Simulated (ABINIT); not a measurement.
GaP, 4 atoms in the cell. Symmetry: P6_3mc, No. 186, hexagonal system. Conventional cell: a = 3.798 Å, b = 3.798 Å, c = 6.260 Å, α = 90.00°, β = 90.00°, γ = 120.00°. Around Ga (site symmetry 3m) lie 4 P at 2.33 to 2.34 Å. P (site symmetry 3m) is surrounded by 4 Ga at 2.33 to 2.34 Å. Measurements of this composition are mostly on another form, of space group No. 216. The cell isn't the ideal one: cell relaxed.

```yaml
Program: ABINIT 10.8.3 (patched build)
Task: single point
Functional: LDA
Potentials_or_basis: PseudoDojo NC SR LDA v0.4.1 standard
Cutoff: 980 eV
k_mesh: 6 × 6 × 3
Occupations: fermi-dirac, width 0.05 eV
Spin: no spin polarisation
```

Potentials or basis: PseudoDojo NC SR LDA v0.4.1 standard.

Launch:

```bash
$ abinit run.abi > log 2>&1
```

Hardware: 1 thread of Arm Neoverse V2, with other jobs on the host.

Question: Estimate the wall time of this run.

Answer: It took 60 s on 1 thread of Arm Neoverse V2, on a shared host, peak memory 0.1 GiB. Counts: scf iterations 14, k points 14, bands 22, plane waves 5468.
